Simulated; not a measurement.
## Which magnetic order does MnPd (P4/mmm) prefer in this cell?

```yaml
crystal:
  lattice:
    - [2.87700, 2.87700, 0.00000]
    - [0.00000, 0.00000, 3.58500]
    - [2.87700, -2.87700, 0.00000]
  atoms:
    - { symbol: Mn, position: [0.00000, 0.00000, 0.00000] }
    - { symbol: Mn, position: [0.50000, 0.00000, 0.50000] }
    - { symbol: Pd, position: [0.50000, 0.50000, 0.00000] }
    - { symbol: Pd, position: [0.00000, 0.50000, 0.50000] }
```

The geometry is a structure as deposited in COD, repeated to hold the magnetic orders, held fixed and not relaxed.

The runs share PBEsol, 7×7×7 k mesh, Fermi–Dirac smearing of 0.1 eV. PAW means the program on its default frozen-core files; LAPW is all-electron LAPW. Site moments are integrated in spheres about the atoms, whose radii differ between the methods. Start moments of the first PAW run (μB): Mn1 4, Mn2 4.

Energies count from the run that starts all moments parallel. Patterns list the atoms that start with 0.5 μB or more.

| start | ΔF PAW (meV/atom) | ΔF LAPW (meV/atom) | largest moment, PAW (μB) | M, PAW (μB/cell) | order at the end, PAW | P, PAW (GPa) |
| --- | --- | --- | --- | --- | --- | --- |
| Mn1↑, Mn2↑ | 0.0 | 0.0 | 3.86 | 8.67 | kept | -4.8 |
| Mn1↑, Mn2↓ | -136.6 | -136.3 | ? | 0.00 | kept | -8.8 |
| no spin polarisation | ? | – | 0.00 | 0.00 | – | -26.2 |

Question: Give the missing entry: row "no spin polarisation", column "ΔF PAW (meV/atom)".

Answer: +593.5.

Question: What belongs in the row "Mn1↑, Mn2↓", column "largest moment, PAW (μB)"?

Answer: 3.81.

Question: Map the PAW energies of the orders that kept their pattern on E = −Σ J s_i s_j over ordered pairs, with couplings only between Mn atoms 2.88 Å apart. What J follows?

Answer: Per Mn atom, ΔE = Σ J·(n_parallel state − n_order), where n is the mean of Σ s_i s_j over a shell: Mn1↑, Mn2↓ has ΔE = -273.1 meV and Δn = 8.0. This gives J(2.88 Å) = -34.14 meV, which fits exactly since there are as many orders as couplings. All other shells are lumped into these numbers, so they are effective couplings.

The lowest of these ends as follows. Site moments (μB): Mn1 3.81, Mn2 -3.81, Pd3 0.00, Pd4 0.00. Cell moment 0.00 μB. Orders of other supercells weren't tried and can lie lower.

The PAW files were made with PBE; the program remakes their cores once for the run's functional and then keeps them frozen. The runs typed with the search for lower states off end where their start leads. The magnetic state is the one that this cell and start allow. It needn't be the compound's measured order, which may need a larger cell or be absent.

Timing: 5 timed runs behind this (inputs of 4 atoms) took 2.5 to 60 s of wall time each (median 11 s), on 2 threads of Arm Neoverse V1. Launch command: `dft run input.yaml --threads 2 --pin off --max-ram 6144MiB --backend cpu --events-out ev --progress --plain --runs-dir out`. The hosts were shared with other jobs. The program was a development build.
